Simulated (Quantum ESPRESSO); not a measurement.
# TaS2 (P-3m1) in Quantum ESPRESSO: a series of runs

Aim: see how the results for TaS2 move with the level of theory and the settings. Levels: RPBE, revPBE, LDA. Tasks: band structure.

Everything below comes from runs of Quantum ESPRESSO 7.5. Logs are shortened: lines on timing, memory, paths and dates and some standing lists are left out, and cuts for length are marked.

## Step 1: Starting point

It takes space group P-3m1 (No. 164, trigonal). The conventional cell has a = 3.350 Å, b = 3.350 Å, c = 5.860 Å, α = 90.00°, β = 90.00°, γ = 120.00°. Ta (site symmetry -3m) is surrounded by 6 S at 2.43 Å. S (site symmetry 3m) has 3 Ta at 2.43 Å as nearest neighbours.

## Step 2: Band structure, RPBE

Contents of pw.in:

```
&CONTROL
  calculation = 'scf'
  prefix = 'pwscf'
  outdir = './tmp'
  pseudo_dir = './pseudo'
  tprnfor = .true.
  tstress = .true.
  disk_io = 'low'
/
&SYSTEM
  ibrav = 0
  nat = 3
  ntyp = 2
  ecutwfc = 58
  nbnd = 19
  input_dft = 'rpbe'
  occupations = 'smearing'
  smearing = 'fd'
  degauss = 0.00367493
/
&ELECTRONS
  conv_thr = 6d-10
  electron_maxstep = 120
  mixing_beta = 0.5
/
ATOMIC_SPECIES
Ta   180.9479 Ta.upf
S     32.0600 S.upf
CELL_PARAMETERS angstrom
   3.3500000000    0.0000000000    0.0000000000
  -1.6750000000    2.9011851027    0.0000000000
   0.0000000000    0.0000000000    5.8600000000
ATOMIC_POSITIONS crystal
Ta     0.0000000000    0.0000000000    0.0000000000
S      0.6666666667    0.3333333333    0.7500000000
S      0.3333333333    0.6666666667    0.2500000000
K_POINTS automatic
9 9 5 0 0 0
```

Contents of bands.in:

```
&CONTROL
  calculation = 'bands'
  prefix = 'pwscf'
  outdir = './tmp'
  pseudo_dir = './pseudo'
  disk_io = 'low'
  verbosity = 'high'
/
&SYSTEM
  ibrav = 0
  nat = 3
  ntyp = 2
  ecutwfc = 58
  nbnd = 19
  input_dft = 'rpbe'
  occupations = 'smearing'
  smearing = 'fd'
  degauss = 0.00367493
/
&ELECTRONS
  conv_thr = 1d-08
  electron_maxstep = 120
  mixing_beta = 0.5
  diago_full_acc = .true.
/
ATOMIC_SPECIES
Ta   180.9479 Ta.upf
S     32.0600 S.upf
CELL_PARAMETERS angstrom
   3.3500000000    0.0000000000    0.0000000000
  -1.6750000000    2.9011851027    0.0000000000
   0.0000000000    0.0000000000    5.8600000000
ATOMIC_POSITIONS crystal
Ta     0.0000000000    0.0000000000    0.0000000000
S      0.6666666667    0.3333333333    0.7500000000
S      0.3333333333    0.6666666667    0.2500000000
K_POINTS crystal
60
 0.0000000000  0.0000000000  0.0000000000 1
 0.0625000000  0.0000000000  0.0000000000 1
 0.1250000000  0.0000000000  0.0000000000 1
 0.1875000000  0.0000000000  0.0000000000 1
 0.2500000000  0.0000000000  0.0000000000 1
 0.3125000000  0.0000000000  0.0000000000 1
 0.3750000000  0.0000000000  0.0000000000 1
 0.4375000000  0.0000000000  0.0000000000 1
 0.5000000000  0.0000000000  0.0000000000 1
 0.4583333333  0.0833333333  0.0000000000 1
 0.4166666667  0.1666666667  0.0000000000 1
 0.3750000000  0.2500000000  0.0000000000 1
 0.3333333333  0.3333333333  0.0000000000 1
 0.2962962963  0.2962962963  0.0000000000 1
 0.2592592593  0.2592592593  0.0000000000 1
 0.2222222222  0.2222222222  0.0000000000 1
 0.1851851852  0.1851851852  0.0000000000 1
 0.1481481481  0.1481481481  0.0000000000 1
 0.1111111111  0.1111111111  0.0000000000 1
 0.0740740741  0.0740740741  0.0000000000 1
 0.0370370370  0.0370370370  0.0000000000 1
 0.0000000000  0.0000000000  0.0000000000 1
 0.0000000000  0.0000000000  0.1250000000 1
 0.0000000000  0.0000000000  0.2500000000 1
 0.0000000000  0.0000000000  0.3750000000 1
 0.0000000000  0.0000000000  0.5000000000 1
 0.0625000000  0.0000000000  0.5000000000 1
 0.1250000000  0.0000000000  0.5000000000 1
 0.1875000000  0.0000000000  0.5000000000 1
 0.2500000000  0.0000000000  0.5000000000 1
 0.3125000000  0.0000000000  0.5000000000 1
 0.3750000000  0.0000000000  0.5000000000 1
 0.4375000000  0.0000000000  0.5000000000 1
 0.5000000000  0.0000000000  0.5000000000 1
 0.4666666667  0.0666666667  0.5000000000 1
 0.4333333333  0.1333333333  0.5000000000 1
 0.4000000000  0.2000000000  0.5000000000 1
 0.3666666667  0.2666666667  0.5000000000 1
 0.3333333333  0.3333333333  0.5000000000 1
 0.3030303030  0.3030303030  0.5000000000 1
 0.2727272727  0.2727272727  0.5000000000 1
 0.2424242424  0.2424242424  0.5000000000 1
 0.2121212121  0.2121212121  0.5000000000 1
 0.1818181818  0.1818181818  0.5000000000 1
 0.1515151515  0.1515151515  0.5000000000 1
 0.1212121212  0.1212121212  0.5000000000 1
 0.0909090909  0.0909090909  0.5000000000 1
 0.0606060606  0.0606060606  0.5000000000 1
 0.0303030303  0.0303030303  0.5000000000 1
 0.0000000000  0.0000000000  0.5000000000 1
 0.5000000000  0.0000000000  0.5000000000 1
 0.5000000000  0.0000000000  0.3750000000 1
 0.5000000000  0.0000000000  0.2500000000 1
 0.5000000000  0.0000000000  0.1250000000 1
 0.5000000000  0.0000000000  0.0000000000 1
 0.3333333333  0.3333333333  0.0000000000 1
 0.3333333333  0.3333333333  0.1250000000 1
 0.3333333333  0.3333333333  0.2500000000 1
 0.3333333333  0.3333333333  0.3750000000 1
 0.3333333333  0.3333333333  0.5000000000 1
```

Potentials or basis: PseudoDojo 0.4.1 SR PBE standard.

Command:

```
> OMP_NUM_THREADS=1 pw.x -in pw.in > pw.out
> OMP_NUM_THREADS=1 pw.x -in bands.in > bands.out
```

pw.out:

```text
This program is part of the open-source Quantum ESPRESSO suite
     for quantum simulation of materials; please cite
         "P. Giannozzi et al., J. Phys.:Condens. Matter 21 395502 (2009);
         "P. Giannozzi et al., J. Phys.:Condens. Matter 29 465901 (2017);
         "P. Giannozzi et al., J. Chem. Phys. 152 154105 (2020);
     in publications or presentations arising from this work. More details at

     IMPORTANT: XC functional enforced from input :
     Exchange-correlation= RPBE
                           (   1   4  44   4   0   0   0)
     Any further DFT definition will be discarded
     Please, verify this is what you really want

     Message from routine setup:
     using ibrav=0 with symmetry is DISCOURAGED, use correct ibrav instead

     G-vector sticks info
     --------------------
     sticks:   dense  smooth     PW     G-vecs:    dense   smooth      PW
     Sum         649     649    199                22937    22937    3755

     Using Slab Decomposition

     bravais-lattice index     =            0
     lattice parameter (alat)  =       6.3306  a.u.
     unit-cell volume          =     384.3390 (a.u.)^3
     number of atoms/cell      =            3
     number of atomic types    =            2
     number of electrons       =        25.00
     number of Kohn-Sham states=           19
     kinetic-energy cutoff     =      58.0000  Ry
     charge density cutoff     =     232.0000  Ry
     scf convergence threshold =      6.0E-10
     mixing beta               =       0.5000
     number of iterations used =            8  plain     mixing
     Exchange-correlation= RPBE
                           (   1   4  44   4   0   0   0)

     celldm(1)=   6.330583  celldm(2)=   0.000000  celldm(3)=   0.000000
     celldm(4)=   0.000000  celldm(5)=   0.000000  celldm(6)=   0.000000

     crystal axes: (cart. coord. in units of alat)
               a(1) = (   1.000000   0.000000   0.000000 )
               a(2) = (  -0.500000   0.866025   0.000000 )
               a(3) = (   0.000000   0.000000   1.749254 )

     reciprocal axes: (cart. coord. in units 2 pi/alat)
               b(1) = (  1.000000  0.577350 -0.000000 )
               b(2) = (  0.000000  1.154701  0.000000 )
               b(3) = (  0.000000 -0.000000  0.571672 )

     PseudoPot. # 1 for Ta read from file:
     Ta.upf
     Pseudo is Norm-conserving + core correction, Zval = 13.0
     Generated using ONCVPSP code by D. R. Hamann
     Using radial grid of 1450 points,  8 beta functions with:
                l(1) =   0
                l(2) =   0
                l(3) =   1
                l(4) =   1
                l(5) =   2
                l(6) =   2
                l(7) =   3
                l(8) =   3

     PseudoPot. # 2 for S  read from file:
     S.upf
     Pseudo is Norm-conserving + core correction, Zval =  6.0
     Generated using ONCVPSP code by D. R. Hamann
     Using radial grid of 1146 points,  6 beta functions with:
                l(1) =   0
                l(2) =   0
                l(3) =   1
                l(4) =   1
                l(5) =   2
                l(6) =   2

     atomic species   valence    mass     pseudopotential
     Ta               13.00   180.94790     Ta( 1.00)
     S                 6.00    32.06000     S ( 1.00)

     12 Sym. Ops., with inversion, found

   Cartesian axes

     site n.     atom                  positions (alat units)
         1        Ta     tau(   1) = (   0.0000000   0.0000000   0.0000000  )
         2        S      tau(   2) = (   0.5000000   0.2886751   1.3119403  )
         3        S      tau(   3) = (  -0.0000000   0.5773503   0.4373134  )

     number of k points=    50  Fermi-Dirac smearing, width (Ry)=  0.0037
                       cart. coord. in units 2pi/alat
        k(    1) = (   0.0000000   0.0000000   0.0000000), wk =   0.0049383
        k(    2) = (   0.0000000   0.0000000   0.1143345), wk =   0.0098765
        k(    3) = (   0.0000000   0.0000000   0.2286689), wk =   0.0098765
        k(    4) = (   0.0000000   0.1283001   0.0000000), wk =   0.0296296
        k(    5) = (   0.0000000   0.1283001   0.1143345), wk =   0.0296296
        k(    6) = (   0.0000000   0.1283001   0.2286689), wk =   0.0296296
[... 42 lines left out ...]
        k(   49) = (  -0.2222222   0.5132002  -0.1143345), wk =   0.0592593
        k(   50) = (  -0.2222222   0.5132002  -0.2286689), wk =   0.0592593

     Dense  grid:    22937 G-vectors     FFT dimensions: (  32,  32,  54)

     Initial potential from superposition of free atoms

     starting charge      24.9990, renormalised to      25.0000
     Starting wfcs are   18 randomized atomic wfcs +    1 random wfcs

     Self-consistent Calculation

     iteration #  1     ecut=    58.00 Ry     beta= 0.50
     Davidson diagonalization with overlap
     ethr =  1.00E-02,  avg # of iterations =  5.1

     Threshold (ethr) on eigenvalues was too large:
     Diagonalizing with lowered threshold

     Davidson diagonalization with overlap
     ethr =  5.46E-04,  avg # of iterations =  2.1

     total energy              =    -174.61795502 Ry
     estimated scf accuracy    <       0.14435699 Ry

     iteration #  2     ecut=    58.00 Ry     beta= 0.50
     Davidson diagonalization with overlap
     ethr =  5.77E-04,  avg # of iterations =  2.0

     total energy              =    -174.63205388 Ry
     estimated scf accuracy    <       0.06580990 Ry

     iteration #  3     ecut=    58.00 Ry     beta= 0.50
     Davidson diagonalization with overlap
     ethr =  2.63E-04,  avg # of iterations =  2.4

     total energy              =    -174.64865095 Ry
     estimated scf accuracy    <       0.02346380 Ry
[... 33 lines left out ...]
     total energy              =    -174.65180371 Ry
     estimated scf accuracy    <       0.00000001 Ry

     iteration #  9     ecut=    58.00 Ry     beta= 0.50
     Davidson diagonalization with overlap
     ethr =  4.66E-11,  avg # of iterations =  2.4

     total energy              =    -174.65180372 Ry
     estimated scf accuracy    <          2.8E-09 Ry

     iteration # 10     ecut=    58.00 Ry     beta= 0.50
     Davidson diagonalization with overlap
     ethr =  1.13E-11,  avg # of iterations =  2.1

     End of self-consistent calculation

          k = 0.0000 0.0000 0.0000 (  2901 PWs)   bands (ev):

   -58.1677 -24.6106 -24.5768 -24.5768  -4.4425  -2.3810   3.7686   6.4510
     6.4510   9.3396   9.8811   9.8811  10.7866  10.7866  11.0524  14.8063
    14.8063  15.9345  16.4169

          k = 0.0000 0.0000 0.1143 (  2889 PWs)   bands (ev):

   -58.1677 -24.6106 -24.5768 -24.5768  -4.3662  -2.5375   4.1028   6.4608
     6.4608   8.5457   9.8337   9.8337  10.7770  10.7770  11.5204  14.9410
    14.9410  15.9473  16.9087

          k = 0.0000 0.0000 0.2287 (  2865 PWs)   bands (ev):

   -58.1677 -24.6107 -24.5768 -24.5768  -4.2148  -2.8096   4.8119   6.4768
     6.4768   7.4187   9.7594   9.7594  10.7610  10.7610  11.9269  15.1715
    15.1715  16.1294  17.7244
[... 271 lines left out ...]
          k =-0.2222 0.5132-0.1143 (  2862 PWs)   bands (ev):

   -58.1538 -24.8288 -24.7178 -24.5474  -2.4665  -2.2487   4.4713   5.3484
     6.0998   6.7145   6.8807   7.6000  11.5442  12.4074  13.2848  14.6948
    16.1811  17.0676  18.4563

          k =-0.2222 0.5132-0.2287 (  2869 PWs)   bands (ev):

   -58.1538 -24.8287 -24.7178 -24.5474  -2.5177  -2.1929   4.4602   5.2279
     6.1802   6.6644   7.0674   7.6753  11.2576  12.2723  13.2500  14.7743
    16.6920  17.2988  18.1230

     the Fermi energy is    10.7451 ev

!    total energy              =    -174.65180372 Ry
     estimated scf accuracy    <          4.7E-11 Ry
     smearing contrib. (-TS)   =      -0.00108412 Ry
     internal energy E=F+TS    =    -174.65071960 Ry

     The total energy is F=E-TS. E is the sum of the following terms:
     one-electron contribution =     -61.85539744 Ry
     hartree contribution      =      40.45480612 Ry
     xc contribution           =     -42.54574206 Ry
     ewald contribution        =    -110.70438622 Ry

     convergence has been achieved in  10 iterations

     Forces acting on atoms (cartesian axes, Ry/au):

     atom    1 type  1   force =     0.00000000   -0.00000000    0.00000000
     atom    2 type  2   force =    -0.00000000   -0.00000000   -0.04894556
     atom    3 type  2   force =    -0.00000000   -0.00000000    0.04894556

     Total force =     0.069219     Total SCF correction =     0.000011

     Computing stress (Cartesian axis) and pressure

          total   stress  (Ry/bohr**3)                   (kbar)     P=      114.52
   0.00066684  -0.00000000  -0.00000000           98.10       -0.00       -0.00
  -0.00000000   0.00066684  -0.00000000           -0.00       98.10       -0.00
  -0.00000000  -0.00000000   0.00100169           -0.00       -0.00      147.35

=------------------------------------------------------------------------------=
   JOB DONE.
=------------------------------------------------------------------------------=
```

It took 63 s on 1 thread of Arm Neoverse V2, shared host; peak memory 0.1 GiB.

What came out:

- Free energy: -2376.2588 eV
- Pressure: 11.5 GPa
- Largest force: 1.258 eV/Å
- Band gap on the k mesh: none (metal or under the smearing width)

Forces in eV/Å, atoms in the order of the input:
```
Ta   0.000  0.000  0.000
S    0.000  0.000 -1.258
S    0.000  0.000  1.258
```

Stress tensor (GPa, compression positive):
```
 9.81  0.00  0.00
 0.00  9.81  0.00
 0.00  0.00 14.74
```

Levels at the corners of the path, in eV from the Fermi level:
```
point  band 10  band 11  band 12  band 13  band 14  band 15
    Γ    -1.41    -0.86    -0.86     0.04     0.04     0.31
    M    -4.14    -3.49    -2.32    -0.81     2.48     3.02
    K    -3.85    -3.85    -3.24     1.19     2.13     2.13
    Γ    -1.41    -0.86    -0.86     0.04     0.04     0.31
    A    -3.55    -1.00    -1.00     0.01     0.01     1.23
    L    -4.27    -2.31    -2.05    -1.23     2.47     3.01
    H    -3.81    -3.59    -3.59     1.27     1.49     1.49
    A    -3.55    -1.00    -1.00     0.01     0.01     1.23
    L    -4.27    -2.31    -2.05    -1.23     2.47     3.01
    M    -4.14    -3.49    -2.32    -0.81     2.48     3.02
    K    -3.85    -3.85    -3.24     1.19     2.13     2.13
    H    -3.81    -3.59    -3.59     1.27     1.49     1.49
```

Caveat: the potentials were made for another functional, which shifts forces and pressure; spin-orbit coupling is left out, which moves the levels of the heavy elements; this functional lacks dispersion, which binds the layers, so the pressure and a relaxed spacing across them are unreliable.

(Continued in part 2 of 2.)
